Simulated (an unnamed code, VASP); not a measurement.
# Cross-check of Na27HF27 (start site: H_i (bond centre, by F)) between VASP and the unnamed code, part 2 of 2

Aim: how closely do two programs agree when they are given the same cell, functional and k mesh? The cell is taken from a series of runs on this material, whose earlier steps may have relaxed, scaled, displaced or heated it; both programs get it as it stands.

VASP 6.6.1 and the unnamed code.

So far: Set-up; the unnamed code: single point, PBE0 form with 52.6 % exact exchange.

### 3. VASP: single point, PBE0 form with 52.6 % exact exchange

Level of this step: PBE0 form with an exact-exchange share of 0.526; plane waves and PAW (Na_pv, F, H) (VASP).

The same cell, functional and mesh now go to VASP, with its own data sets.

Lines of VASP's logs that name or quote its potential files are left out.

The run reads the wave functions of an earlier VASP run, which isn't shown here.

Contents of INCAR:

```
SYSTEM = Na27HF27
PREC = Accurate
ENCUT = 520
EDIFF = 1E-06
NELM = 100
ISMEAR = 0
SIGMA = 0.01
LREAL = Auto
ALGO = Normal
LHFCALC = .TRUE.
AEXX = 0.526
GGA = PE
LASPH = .TRUE.
NELECT = 380
NBANDS = 228
PRECFOCK = Fast
LORBIT = 11
LWAVE = .FALSE.
LCHARG = .FALSE.
ISIF = 2
```

Contents of POSCAR:

```
Na27HF27
1.0
    0.0000000000      6.9412436118      6.9412436118
    6.9412436118      0.0000000000      6.9412436118
    6.9412436118      6.9412436118      0.0000000000
Na F H
27 27 1
Direct
    0.0050800000      0.0003200000      0.9979100000
    0.0018300000      0.0039500000      0.3293200000
    0.0014000000      0.0045300000      0.6660000000
    0.0018100000      0.3317300000      0.0015400000
    0.0037700000      0.3339600000      0.3315200000
    0.0019000000      0.3320300000      0.6657100000
    0.0014000000      0.6684300000      0.0021000000
    0.0019200000      0.6681300000      0.3296200000
    0.0092100000      0.6658800000      0.6634800000
    0.3365100000      0.0015100000      0.9990900000
    0.3379300000      0.0040600000      0.3295400000
    0.3364400000      0.0017500000      0.6640700000
    0.3379200000      0.3319800000      0.0016200000
    0.3381900000      0.3317800000      0.3293500000
    0.3365500000      0.3383700000      0.6628400000
    0.3364400000      0.6665000000      0.9993300000
    0.3365700000      0.6652500000      0.3359800000
    0.3355300000      0.6667900000      0.6643300000
    0.6700800000      0.0003900000      0.9979700000
    0.6702100000      0.0000500000      0.3326800000
    0.6717000000      0.0014300000      0.6639700000
    0.6702000000      0.3351100000      0.9976200000
    0.6748000000      0.3310900000      0.3286700000
    0.6740400000      0.3319100000      0.6655800000
    0.6717000000      0.6663900000      0.9990100000
    0.6740500000      0.6680200000      0.3294700000
    0.6717200000      0.6665100000      0.6640800000
    0.1717300000      0.1661500000      0.1637400000
    0.1716900000      0.1664100000      0.4994100000
    0.1700100000      0.1645100000      0.8332900000
    0.1716900000      0.5018400000      0.1639800000
    0.1552700000      0.4849000000      0.4825000000
    0.1539800000      0.4851100000      0.8797400000
    0.1700200000      0.8357000000      0.1621000000
    0.1540100000      0.8821500000      0.4827000000
    0.1697000000      0.8361000000      0.8336700000
    0.5072400000      0.1661800000      0.1637400000
    0.5060000000      0.1641500000      0.4972500000
    0.5057900000      0.1644900000      0.8333500000
    0.5060000000      0.4996800000      0.1617300000
    0.5529600000      0.4836600000      0.4812100000
    0.5056600000      0.5001100000      0.8333100000
    0.5057900000      0.8357800000      0.1620700000
    0.5056700000      0.8357400000      0.4976800000
    0.5040000000      0.8340000000      0.8315800000
    0.8362900000      0.1658800000      0.1634700000
    0.8363200000      0.1660100000      0.4992700000
    0.8360300000      0.1663800000      0.8350000000
    0.8363100000      0.5017000000      0.1635900000
    0.8363000000      0.5018300000      0.4994000000
    0.8345300000      0.4998900000      0.8332800000
    0.8360400000      0.8374200000      0.1639500000
    0.8345400000      0.8357000000      0.4974700000
    0.8343000000      0.8360000000      0.8335700000
    0.2551800000      0.5841300000      0.5817900000
```

Contents of KPOINTS:

```
Automatic mesh
0
Gamma
1 1 1
0 0 0
```

PAW data sets: Na_pv, F and H (PBE family, release 64).

Run with:

```sh
export OMP_NUM_THREADS=3
mpirun -np 1 vasp_gam
```

Numbers of over 12 decimals in the logs are rounded to 6 here.

Log:

```text
[banner, memory and clock lines left out]
running    1 mpi-ranks, on    1 nodes
[...]
Offloading initialized ...    1 GPUs detected
[...]
LDA part: xc-table for (Slater+PW92), standard interpolation
 found WAVECAR, reading the header
 POSCAR, INCAR and KPOINTS ok, starting setup
[...]
reading WAVECAR
 the WAVECAR file was read successfully
 initial charge from wavefunction
 entering main loop
       N       E                     dE             d eps       ncg     rms          rms(c)
DAV:   1    -0.364339328688E+03   -0.36434E+03   -0.20491E+01   472   0.154E+01    0.290E+00
DAV:   2    -0.364976129838E+03   -0.63680E+00   -0.16724E+00   512   0.459E+00    0.247E+00
DAV:   3    -0.364784193251E+03    0.19194E+00   -0.22619E-01   560   0.171E+00    0.135E+00
DAV:   4    -0.364761291665E+03    0.22902E-01   -0.18024E-01   576   0.127E+00    0.978E-01
[...]
DAV:  14    -0.364755551581E+03    0.17691E-05   -0.34019E-06   408   0.121E-02    0.578E-03
DAV:  15    -0.364755550440E+03    0.11411E-05   -0.26083E-06   400   0.905E-03    0.391E-03
DAV:  16    -0.364755549713E+03    0.72666E-06   -0.11385E-06   320   0.719E-03
   1 F= -.36475555E+03 E0= -.36475555E+03  d E =-.246264E-33
```

From OUTCAR (step 3):

```text
  Total        3.8525811      3.6075798      3.6081144     -0.1133952     -0.1028543     -0.1086396
  in kB        9.2282748      8.6414113      8.6426918     -0.2716211     -0.2463720     -0.2602298
  external PRESSURE =       8.8374593 kB  Pullay stress =       0.0000000 kB

 POSITION                                       TOTAL-FORCE (eV/Angst)
 -----------------------------------------------------------------------------------
      6.92896      6.96200      0.03748        -0.000880      0.000381      0.000696
      2.31331      2.29859      0.04012         0.007521      0.037366      0.008114
      4.65431      4.63259      0.04116        -0.039217     -0.005798      0.008090
      2.31331      0.02325      2.31518         0.007551      0.008040      0.037609
      4.61926      2.32733      2.34427         0.000172      0.001576      0.001578
      6.92556      4.63404      2.31789        -0.007671     -0.005901      0.037969
      4.65431      0.02429      4.64945        -0.039720      0.007997     -0.005905
      6.92563      2.30130      4.65098        -0.007900      0.037286     -0.006289
      9.22741      4.66931      4.68596         0.010421     -0.012063     -0.011969
      6.94541      9.27072      2.34628         0.004278      0.000288     -0.000147
      2.31560      4.63307      2.37384         0.007357     -0.006527     -0.035704
      4.62162      6.94478      2.34746        -0.001736     -0.004975     -0.000735
      2.31560      2.35683      4.64994         0.007016     -0.035884     -0.006728
      4.58906      4.63356      4.65042         0.037032     -0.006326     -0.006575
[...]
-----------------------------------------------------------------------------------
    total drift:                                0.022592     -0.012994     -0.023222

  FREE ENERGIE OF THE ION-ELECTRON SYSTEM (eV)
  ---------------------------------------------------
  free  energy   TOTEN  =      -364.7555497129 eV

  energy  without entropy=     -364.7555497129  energy(sigma->0) =     -364.75554971

[... 3 further parts left out ...]
[key lines of the parts left out:]
E-fermi :  -0.4811
```

The run ends at a pressure of 0.88 GPa, with forces up to 0.12 eV/Å.

### 4. Differences

Known differences besides the potentials themselves: exact exchange at q = 0 is treated differently, which shows on coarse meshes; VASP keeps PBE cores, the unnamed code makes them for the functional; fixed occupations in the unnamed code, narrow Gaussian smearing in VASP; the cutoff is 420 eV in the unnamed code and 520 eV in VASP (PREC = Accurate, projectors in real space); VASP takes a coarser grid for exact exchange (PRECFOCK = Fast). Total energies have different zeros and are not compared.

Compared:

```
              quantity  unnamed  VASP  difference
gap on the k mesh (eV)   6.734  6.800      -0.066
```

Forces on 7 of the 55 atoms, those with the largest forces and the largest differences (eV/Å; atoms numbered as in POSCAR):

```
atom         unnamed x, y, z            VASP x, y, z
 Na3   -0.066, -0.014, 0.015   -0.039, -0.006, 0.008
 Na7   -0.066, 0.015, -0.014   -0.040, 0.008, -0.006
Na23     0.068, 0.015, 0.015     0.041, 0.008, 0.008
 F32  -0.102, -0.102, -0.102  -0.068, -0.071, -0.068
 F33    0.097, 0.099, -0.095    0.064, 0.066, -0.065
 F35    0.097, -0.095, 0.099    0.066, -0.064, 0.067
 F41    -0.089, 0.096, 0.096    -0.057, 0.063, 0.065
```

The forces differ by 12 meV/Å r.m.s., which is 56.1 % of the r.m.s. force of 0.022 eV/Å (both taken over all components). A gap on the mesh is an upper bound, since the band edges may lie between its points. The cell carries a charge of -1 e against a uniform background, so its pressure also hangs on how the neutralising background is counted, and in a defect's cell a gap may be the spacing between its levels.

### 5. What came out

| Quantity | Value |
| --- | --- |
| r.m.s. force difference (single point, PBE0 form with 52.6 % exact exchange) | 12 meV/Å |
| difference in gap on the k mesh (single point, PBE0 form with 52.6 % exact exchange) | -0.066 eV |

The r.m.s. force difference is 12 meV/Å (single point, PBE0 form with 52.6 % exact exchange), at about the 12 meV/Å picked in this series as the mark of a large difference. The data sets hold unlike numbers of valence electrons (434 in the unnamed code and 380 in VASP), so part of the differences may come from the potentials. What causes the difference of the single point, PBE0 form with 52.6 % exact exchange pair stays open here. Such differences can come from data sets, numerical settings and the points named under the comparisons, not from the functional's error against experiment.

[Lines on the potential files, build, host, timing and source positions are cut from VASP's logs without a mark.]

[Logs are printed without paths, hosts, clocks, repeated set-up lines and the standing remarks that a program may print on its own settings, such as how far it seeks lower states.]

[Hosts, paths, dates, database ids (printed as entryN), source tags and the programs' standing remarks are cut or masked in the printed files.]

[VASP runs that did not converge can be left out without a line of their own.]
